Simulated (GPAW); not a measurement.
Runs of GPAW 26.7.0 on CuO. Symmetry: Cccm, No. 66, orthorhombic system. The conventional cell has a = 3.982 Å, b = 4.307 Å, c = 5.156 Å, α = 90.00°, β = 90.00°, γ = 90.00°. Around Cu (site symmetry 2/m) lie 4 O at 1.95 Å. O (site symmetry 222) is surrounded by 4 Cu at 1.95 Å. Measurements of this composition are mostly on another form, of space group No. 15.

| level | gap on the mesh (eV) | pressure (GPa) | relaxed volume (Å³/atom) |
| --- | --- | --- | --- |
| PBEsol+D4 | none | 0.0 | 10.63 |
| PBEsol | none | 0.0 | 10.81 |
| PBEsol+D3(BJ)+ATM | none | 0.0 | (b) |
| PBEsol+D3 | none | 0.1 | (a) |
| PBEsol+D3(BJ) | none | 0.0 | 10.56 |

Alike in all rows: task relaxation of cell and atoms; potentials or basis PAW data sets generated in the run's folder for this functional, pw; no spin polarisation; cell relaxed; k mesh 6 × 6 × 4; cutoff (eV) 800; smearing fermi-dirac 0.05 eV.

Question: Fill in the values left out.

Answer: (a) 10.64; (b) 10.60.

Caveats: with this Cu data set, volumes or pressures lay over 1.5 % or 2 GPa off other programs in two to four cells of ten; the real-space grid changes only in steps as the cell moves; the run has no spin polarisation; semilocal functionals often make such compounds metallic where correlation or magnetic order opens a gap, which also shifts bond lengths; pairwise dispersion overbinds metals, which lowers pressure and volume (some runs).

A gap of «none» marks a metal or a gap under the smearing width.

Time and hardware: 5 timed runs behind this (inputs of 4 atoms) took 5.1 to 9.6 min of wall time each (median 5.2 min), on one thread of Intel Xeon 6975P-C (Granite Rapids). Among them: PBEsol+D3(BJ) cell relaxation, 5.1 min; PBEsol+D4 cell relaxation, 5.2 min; PBEsol cell relaxation, 9.6 min; PBEsol+D3 cell relaxation, 9.6 min. The times give a sense of scale, and aren't a controlled comparison. The hosts were shared with other jobs.
